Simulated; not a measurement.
# CaH4SO6: 17O NMR of the central transition

Cell: a computed structure from the Materials Project (it need not be an observed phase), taken as it stands.

```cif
data_CaH4SO6
_symmetry_space_group_name_H-M 'C2/c'
_symmetry_Int_Tables_number 15
_cell_length_a 6.4107
_cell_length_b 15.0855
_cell_length_c 5.7642
_cell_angle_alpha 90.000
_cell_angle_beta 114.232
_cell_angle_gamma 90.000
loop_
_atom_site_label
_atom_site_type_symbol
_atom_site_symmetry_multiplicity
_atom_site_Wyckoff_symbol
_atom_site_fract_x
_atom_site_fract_y
_atom_site_fract_z
Ca Ca 4 e 0.5000 0.8299 0.2500
H3 H 8 f 0.7459 0.9933 0.5900
H7 H 8 f 0.2500 0.0900 0.2424
S S 4 e 0.5000 0.3286 0.2500
O13 O 8 f 0.8025 0.8846 0.0842
O14 O 8 f 0.4141 0.7276 0.9048
O17 O 8 f 0.7072 0.0700 0.0809
```

One atom of each set is listed; the run and its k-mesh use a cell of 24 atoms with edges of 8.20, 8.20, 5.76 Å.

Level of theory: DFT, PBE, plane waves and PAW, scalar-relativistic, 420 eV cutoff, Γ-centred 4×4×4 k-points, Fermi–Dirac smearing 0.02 eV.

17O has I = 5/2 and Q = -25.58 mb (Pyykkö 2018); at 35.2 T its Larmor frequency is ν₀ = 203.3 MHz. Only the quadrupole interaction is simulated: positions count from each site's isotropic chemical shift, and J coupling is left out, as are shift anisotropy and dipolar coupling, which fast spinning averages.

Problem. Give C_Q, η, the quadrupolar product P_Q = |C_Q|(1 + η²/3)^½, the second-order isotropic shift and the breadth of the pattern (fast magic-angle spinning) for each O site.

Solution. 

```
site                                             first shell  C_Q (MHz)     η  P_Q (MHz)  δ_QIS (ppm)  breadth (kHz)
 O13  1 S at 1.50 Å; also 2 H at 1.81–1.88 Å, 1 Ca at 2.62 Å      -8.28  0.06       8.28        -9.97           4.42
 O14                 1 S at 1.49 Å; also 2 Ca at 2.40–2.58 Å      -8.33  0.09       8.34        -10.1           4.52
 O17     2 H at 0.98–0.99 Å, angle 107°; also 1 Ca at 2.37 Å       9.11  0.73       9.89        -14.2           6.61
```

δ_QIS = −(ν_Q²/30ν₀²)[I(I+1) − 3/4](1 + η²/3) × 10⁶ ppm with ν_Q = 3|C_Q|/[2I(2I−1)]; it falls as 1/B₀² in ppm, and the breadth as 1/B₀ in kHz.

At O13 and O14 V_zz points along its bond to S (within 2°) in each case. At O17 V_zz stands upright on the plane of its two bonds (within 2°).

The largest force is 0.3 eV/Å, so the atoms aren't at the calculated equilibrium and relaxing them would move these values.

Cost: the run behind this (24 atoms in its input) took 41 s of wall time on one thread of Arm Neoverse V2. Launch command: `dft run input.yaml --threads 1 --pin off --max-ram 2560MiB --backend cpu --events-out ev --progress --plain --runs-dir out`. The host was shared, so the time is rough. The program was a development build.
